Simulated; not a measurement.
Crystal: CrBr2.

```
Br Cr
1.0
     3.74467   -1.83106    0.00000
     3.74467    1.83106    0.00000
    -0.72685    0.00000    6.46595
Br Cr
2 1
Cartesian
  2.0956 0.0000 4.9579
  4.6669 0.0000 1.5080
  0.0000 0.0000 0.0000
```

The cell is a database's computed one.

Base run:

* Program: an electronic-structure code
* Functional: r2SCAN
* Potentials or basis: built-in PAW
* Cutoff: 500 eV (not typed: the program's choice for these potentials)
* k mesh: 8 × 8 × 4
* Occupations: fermi-dirac, width 0.05 eV
* Spin: collinear spin, ferromagnetic start
* Starting moments: [0.0, 0.0, 3.0] μB
* Hubbard terms: Cr d U = 8 eV

Its results: band gap on the k mesh 3.41 eV, indirect (least direct gap 3.57 eV); pressure 2.5 GPa; net moment 4.00 μB per cell; site moments Br -0.06; Cr +3.65 μB; largest force 0.552 eV/Å.

Problem. After a change of settings the same cell gave: band gap on the k mesh 2.92 eV, indirect (least direct gap 3.12 eV); pressure 1.7 GPa; net moment 4.00 μB per cell; site moments Br -0.06; Cr +3.64 μB; largest force 0.393 eV/Å. Which change was it?
A. functional from r2SCAN to PBE; cutoff from 500 eV (not typed: the program's choice for these potentials) to 420 eV (not typed: the program's choice for these potentials); hubbard terms from Cr d U = 8 eV to none; hubbard projectors from ortho-atomic (the default) to none
B. hubbard terms from Cr d U = 8 eV to Cr d U = 4 eV
C. hubbard terms from Cr d U = 8 eV to none; hubbard projectors from ortho-atomic (the default) to none
D. hubbard terms from Cr d U = 8 eV to Cr d U = 6 eV

Solution. D.

Caveats: the magnetic or orbital state may not be the lowest; the PAW data sets come from PBE, with cores solved anew for the run's functional, which leaves a small shift of forces and pressure; the density of states is complete only up to the lowest level of the last band computed.

Cost: 9 timed runs behind this (inputs of 3 atoms) needed 16 s to 5.5 min of wall time each (median 1.9 min), on 2 threads of Arm Neoverse N1. For example: PBE single point, 16 s. Launch command: `dft run input.yaml --threads 2 --pin off --max-ram 5632MiB --backend cpu --events-out ev --progress --plain --runs-dir out`. The hosts were shared, and the program was a development build.
